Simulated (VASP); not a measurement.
# MnS: how does this run end? (DFT+U run)

MnS, Fm-3m (no. 225), 4 atoms in the cell. PBE, DFT+U; PAW potentials Mn_pv, S (PBE set).

INCAR:
```
SYSTEM = MnS
ALGO = Normal
AMIX = 0.2
AMIX_MAG = 0.8
BMIX = 1E-4
BMIX_MAG = 1E-4
EDIFF = 1E-6
ENCUT = 430
GGA = PE
ISIF = 2
ISMEAR = 0
ISPIN = 1
LASPH = .True.
LCHARG = .False.
LDAU = .True.
LDAUJ = 0 0
LDAUL = 2 -1
LDAUPRINT = 1
LDAUTYPE = 2
LDAUU = 3 0
LMAXMIX = 4
LORBIT = 11
LREAL = .False.
LWAVE = .False.
NELM = 80
PREC = Accurate
SIGMA = 0.05
```

KPOINTS:
```
Automatic mesh
0
Gamma
  6 6 3
  0 0 0
```

POSCAR:
```
MnS
1.0
    0.0000000000      2.6045000000      2.6045000000
    2.6045000000      0.0000000000      2.6045000000
    2.6045000000      5.2090000000     -2.6045000000
Mn S
2 2
Direct
    0.0000000000      0.0000000000      0.0000000000
    0.0000000000      0.5000000000      0.5000000000
    0.5000000000      0.7500000000      0.2500000000
    0.5000000000      0.2500000000      0.7500000000
```

Commands:
```
cat potpaw_PBE.64/Mn_pv/POTCAR potpaw_PBE.64/S/POTCAR > POTCAR
mpirun -np 4 vasp_std > vasp.out
```

## Answer

The run ends normally, but its results are wrong: gap 0.000 in place of 2.131 eV; pressure -16.81 in place of 1.09 GPa.

Cause: no spin polarisation in a magnetic insulator.

Changes that mend it:
```
- ISPIN = 1
+ ISPIN = 2
+ MAGMOM = 5 -5 0 0
```

The faulty run was also given a lower NELM, to keep it short.

The working inputs serve as the yardstick here. Their own meshes and cutoffs needn't be converged.

Time and hardware: 3 timed runs behind this (inputs of 4 atoms) needed 16 s to 18 min of wall time each, on 4 MPI ranks of Intel Xeon Platinum 8259CL (Skylake/Cascade Lake). For example: PBE+U relaxation, 18 min. The hosts were shared with other jobs, which can slow a run.
